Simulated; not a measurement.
# TiO2 (I4_1/amd): all-electron LAPW single point from a Python script

The task is an all-electron LAPW single point, for TiO2 (I4_1/amd).

All numbers are computed with the Python package of the program. Level of theory: DFT PBE, all-electron LAPW.

### Step 1. Starting point

It takes space group I4_1/amd (No. 141, tetragonal). The conventional cell has a = 3.784 Å, b = 3.784 Å, c = 9.515 Å, α = 90.00°, β = 90.00°, γ = 90.00°. Around Ti (site symmetry -4m2) lie 6 O at 1.93 to 1.98 Å. O (site symmetry 2mm) is surrounded by 3 Ti at 1.93 to 1.98 Å.

The script holds or builds the structure itself.

### Step 2. The script

tio2.py

```python
import warnings

import dft
import numpy as np
from pymatgen.core import Structure

FUNCTIONAL = 'pbe'
K_LENGTH = 18
SMEARING = 'Fixed'

warnings.simplefilter('ignore', dft.DeckWarning)

vectors = np.array([
    [-1.8921, 1.8921, 4.7573],
    [1.8921, -1.8921, 4.7573],
    [1.8921, 1.8921, -4.7573],
])
structure = (
    dft.Lattice.of(vectors)
    .atom('Ti', (0.0, 0.0, 0.0))
    .atom('Ti', (0.75, 0.25, 0.5))
    .atom('O', (0.2081, 0.2081, 0.0))
    .atom('O', (0.9581, 0.4581, 0.5))
    .atom('O', (0.5419, 0.0419, 0.5))
    .atom('O', (0.7919, 0.7919, 0.0))
)

model = (
    structure.calculation()
    .functional(FUNCTIONAL)
    .kpoints(length=K_LENGTH)
    .occupations(SMEARING)
    .pseudopotentials('all_electron', lapw=True)
    .stress()
    .band_table()
)
res = model.run(threads=1)
summary = res.report

n_atoms = len(summary['lattice']['sites'])
print('F =', round(summary['free_energy_ev'], 4), 'eV for', n_atoms, 'atoms')
print('E(sigma -> 0) =', round(summary['energy_sigma0_ev'], 4), 'eV, TS =', round(summary['entropy_ts_ev'], 5), 'eV')
print('closed by', summary['closed_by'], 'after', summary['n_iterations'], 'iterations')

sigma = summary['stress_gpa']
voigt = [sigma[0][0], sigma[1][1], sigma[2][2], sigma[1][2], sigma[0][2], sigma[0][1]]
print('stress xx yy zz yz xz xy (GPa, compression positive):', ' '.join(f'{s:.3f}' for s in voigt))
print('P =', round(10 * float(np.mean(voigt[:3])), 2), 'kbar')

edges = summary.get('band_edges_ev')
if edges:
    print(f'band edges on the mesh: {edges[0]:.3f} and {edges[1]:.3f} eV, gap {edges[1] - edges[0]:.3f} eV')
else:
    print('no band edges reported (a metal, or a gap too narrow for this smearing); Fermi level', round(summary['fermi_energy_ev'], 3), 'eV')

final = Structure(res.lattice.cell_ang, [s.symbol for s in res.lattice.sites], [s.position_frac for s in res.lattice.sites])
for index, (site, neighbours) in enumerate(zip(final, final.get_all_neighbors(5.5))):
    first = min(n.nn_distance for n in neighbours)
    shell = [n for n in neighbours if n.nn_distance < 1.1 * first]
    mean = sum(n.nn_distance for n in shell) / len(shell)
    print(f'atom {index} {site.specie.symbol}: {len(shell)} neighbours within 1.1 of the shortest distance, mean {mean:.3f} A')

errors = summary['lapw_basis_errors']
print(f'estimated basis error {1000 * errors["total_ev_per_atom"]:.3f} meV/atom, target {1000 * errors["basis_error_target_ev_per_atom"]:.3f}')
for sphere in errors['spheres']:
    print(f'  {sphere["species"]:2s} muffin-tin radius {sphere["muffin_tin_radius_ang"]:.3f} A, core shells {sphere["core_shells"]}')
```

### Step 3. The input behind the calls

The engine receives this input:

```yaml
crystal:
  lattice:
    - [-1.8921, 1.8921, 4.7573]
    - [1.8921, -1.8921, 4.7573]
    - [1.8921, 1.8921, -4.7573]
  atoms:
    - { symbol: Ti, position: [0.0, 0.0, 0.0] }
    - { symbol: Ti, position: [0.75, 0.25, 0.5] }
    - { symbol: O, position: [0.2081, 0.2081, 0.0] }
    - { symbol: O, position: [0.9581, 0.4581, 0.5] }
    - { symbol: O, position: [0.5419, 0.0419, 0.5] }
    - { symbol: O, position: [0.7919, 0.7919, 0.0] }
kpoints:
  mp_grid:
    grid: [5, 5, 7]
hamiltonian:
  xc: pbe
  pseudopotentials:
    kind: all_electron
    lapw: {}
scf:
  occupations:
    method: fixed
output:
  stress: true
  eigenvalues: true
```

### Step 4. Running it

On the command line:

```sh
$ python tio2.py
```

**Question.** What results will this script give? Wanted: free energy; gap on the mesh; pressure.

**Answer**, as computed:

```
       quantity                                value
    free energy  -54668.5733 eV (-9111.4289 eV/atom)
gap on the mesh                              2.11 eV
       pressure                             5.18 GPa
```

On the mesh the gap is 2.11 eV; the true edges may lie between its points. Against the measured gap of TiO2, 3.79 eV (an exciton energy, a little under the gap; 20 K; “Strongly bound excitons in anatase TiO2 single crystals and nanoparticles”, 2016, arxiv:1601.01244), the calculated 2.11 eV is off by -44.2 %. 2 values of this kind are on record (3.17 to 3.79 eV); this one was drawn at random. Semilocal functionals underestimate gaps, which is the main cause of such a shortfall; excitons and temperature, left out, lower measured gaps and so can't explain it. The pressure of 5.2 GPa means that the cell would grow if relaxed at this level. Reading the output:
- All-electron totals depend on functional, relativistic treatment and basis; only differences at equal settings carry meaning.
- Spin is left out of this run.
- Along an axis with an odd division the mesh misses the point at one half; a gap read on a finite mesh is an upper bound on this functional's gap.
- The mesh has less symmetry than the crystal, which the program warned of.
- At these settings the cell as given stands under about 5 GPa, so it isn't at this functional's equilibrium volume.
- Gaps and levels are Kohn-Sham values on a finite set of k-points.

**Sources of the measured values.**

**Q: What are the cell and the bond lengths?**

A: Anatase is tetragonal, space group I4₁/amd, with compiled cell edges a = 3.7842 Å and c = 9.5146 Å [6]. A compiled EXAFS result, taken at the Ti K edge, puts the six nearest oxygens at an average of 1.97 Å from titanium [7]; the shell in fact consists of four shorter and two slightly longer bonds. The handbook density of 3.84 g/cm³ [8] is a little over 1% below what this cell implies for stoichiometric TiO₂. The density therefore suits a rough check only.

**Q: Where does direct optical absorption set in?**

A: Ellipsometry at 20 K on an undoped single crystal shows a sharp peak at 3.79 eV for light polarized perpendicular to c, with an Urbach tail below it, and a broader feature at 4.61 eV [5]. For light polarized along c the peak is at 4.13 eV [5]. The 3.79 and 4.13 eV peaks stay in place in a crystal n-doped to 2 × 10¹⁹ cm⁻³ [5]. The source reports strongly bound excitons in anatase [5], so the 3.79 eV peak is not the direct quasiparticle gap, which lies higher by roughly 0.2 eV. The smallest gap is indirect and lies below the peak.

**Q: Where are the Raman lines?**

A: In a commercial powder with crystallites of about 200 nm, excited at 514.5 nm, the Eg modes are at 143.0 (at 298 K), 197.8 and 638.4 cm⁻¹, and the lower B1g mode is at 394.8 cm⁻¹, all at room temperature and within ±0.6 cm⁻¹ [2]. A single position, 516.1 cm⁻¹, is given for both A1g and the upper B1g mode [2], so it cannot test the splitting between them.

**Q: How do the infrared modes respond to strain?**

A: Single-crystal values quoted from earlier work put the two transverse Eu modes at 262.0 and 435 cm⁻¹, and the A2u mode at 367 cm⁻¹ [9]. Epitaxial films on (110) NdGaO₃, stretched in the plane and compressed along c, have lower Eu frequencies at room temperature. In a 20 nm film strained by 1.67% along a and 1.44% along b, the lower mode is at 242.7 or 244.6 cm⁻¹, depending on polarization, and the upper one at 425.8 or 424.9 cm⁻¹ [9]. In films of 80 and 100 nm, with strains of 0.8% or less, the lower mode lies between 252.8 and 257.3 cm⁻¹ [9]. The source regards the shifts in these two films as equal within error, and argues from the small Eu shifts that a dramatic softening of the A2u mode is unlikely [9].

**Q: What is its thermochemistry at room temperature?**

A: Compiled values give an enthalpy of formation from the elements of −224.6 kcal/mol at 298.15 K [1], a standard entropy of 49.9 J/(mol K) at 298 K [3] and a heat capacity Cp of 55.3 J/(mol K) at 298.15 K [4]. The enthalpy is too coarse a test for the energy difference between anatase and rutile, which is only a few kJ/mol.

Sources

[1] a printed reference work, on thermochemical properties of inorganic elements and compounds
[2] "Contactless Temperature Sensing at the Microscale Based on Titanium Dioxide Raman Thermometry" (2021, doi:10.3390/bios11040102)
[3] a printed reference work, on thermochemistry of titanium hydride, halides, oxides, carbide, nitride
[4] a printed reference work, on heat capacities of inorganic compounds
[5] "Strongly bound excitons in anatase TiO2 single crystals and nanoparticles" (2016, arXiv:1601.01244)
[6] a printed reference work, on octahedral connectivity and titanium dioxide polymorph structures
[7] a printed reference work, on structure of silica sonogels and aerogels
[8] a printed reference work, on physical properties and thermochemistry of common oxides
[9] "No clear evidence of ferroelectric order in tensile-strained anatase-TiO2 thin films grown on (110) NdGaO3 substrates" (2016, arXiv:1602.02571)

From “Strongly bound excitons in anatase TiO2 single crystals and nanoparticles”, 2016, arxiv:1601.01244, for a bulk crystal of TiO2 at 20 K: band gap 3.79 eV (an exciton energy, a little under the gap).

Cost: of two timed runs behind this (inputs of 6 atoms), the shorter took 60 s of wall time and the longer 61 s, on one thread of Intel Xeon 6975P-C (Granite Rapids). The hosts were shared, so the times are rough. The program was a development build.
